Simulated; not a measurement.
**KMgF3: Gd on a Mg site**

Computed with a plane-wave PAW code (scalar-relativistic, PAW set soft_2): PBE+U (Gd 3 eV), collinear spin, 420 eV cutoff, k-mesh 2×2×2 shifted by half a step. The host itself was relaxed with PBE.

The relaxed host crystal (Kohn–Sham gap 6.96 eV over the whole zone):

```cif
data_structure
_symmetry_space_group_name_H-M 'P 1'
_symmetry_Int_Tables_number 1
_cell_length_a 4.0539
_cell_length_b 4.0539
_cell_length_c 4.0539
_cell_angle_alpha 90.000
_cell_angle_beta 90.000
_cell_angle_gamma 90.000
_cell_volume 66.62
loop_
_atom_site_label
_atom_site_type_symbol
_atom_site_fract_x
_atom_site_fract_y
_atom_site_fract_z
_atom_site_occupancy
K1 K 0.50000 0.50000 0.50000 1
Mg1 Mg 0.00000 0.00000 0.00000 1
F1 F 0.00000 0.50000 0.00000 1
F2 F 0.00000 0.00000 0.50000 1
F3 F 0.50000 0.00000 0.00000 1
```

Supercell of 20 atoms, rows of the matrix [[-1,1,1],[1,-1,1],[1,1,-1]] times the cell vectors; Gd on a Mg site at (0.000, 0.000, 0.000) in fractions of the cell above. Atoms are relaxed at the host's cell; charged cells sit in a uniform background. The cell loses 1 of its 4 Mg, so this is a heavily doped crystal.

The defect was relaxed in the charges +1, 0. Distances from the Gd atom (Å), by shell of the perfect crystal:

| shell | perfect crystal | state A | state B |
| --- | --- | --- | --- |
| 6 F | 2.03 | 2.15 | 2.19 |

| state | moment of the cell (μB) | moment on Gd (μB) | 4f electrons on Gd | gap of the cell on the mesh (eV) | carriers |
| --- | --- | --- | --- | --- | --- |
| A | 7.00 | 6.76 | 7.1 | 6.02 | none in the bands |
| B | 6.77 | 6.17 | 7.6 | 0.00 | in a band of the host or near its edge |

On this mesh the host's own supercell has a gap of 7.95 eV.

Which state has which charge?

A has charge +1; B has charge 0.

The moment on Gd matches Gd3+ (4f7) at charge +1. At charge 0 the 4f count on Gd is 0.5 higher than at +1: part of the added electron fills a 4f level at the band edge, and no level is taken from that state.

No formation energy is given, since the elements' reference energies were found without the U used here.

Caveats: open f or d shells may hold a state above the lowest; at charge 0: bands were filled unevenly over the k points at some point of the run; semilocal functionals make gaps too small, which shifts levels too; small supercell, so energies and levels can be off by tenths of an eV; the atoms kept the symmetry of the start, so a distorted state could lie lower.

Timing: 6 of the runs behind this needed 1.9 to 22 s of wall time each (median 8.8 s), on 8 threads of Arm Neoverse N1. Of these: PBE single point (20 atoms), 2.1 s; PBE cell relaxation (5 atoms), 5.6 s; PBE phonon run, 15 s; PBE+U relaxation (2 runs, 20 atoms), 12 to 22 s each. Launch command: `dft run input.yaml --threads 8 --pin off --max-ram 14336MiB --backend cpu --events-out ev --progress --plain --runs-dir out`. The times give a sense of scale, and aren't a controlled comparison. The machines were shared with other jobs. The program was a development build.
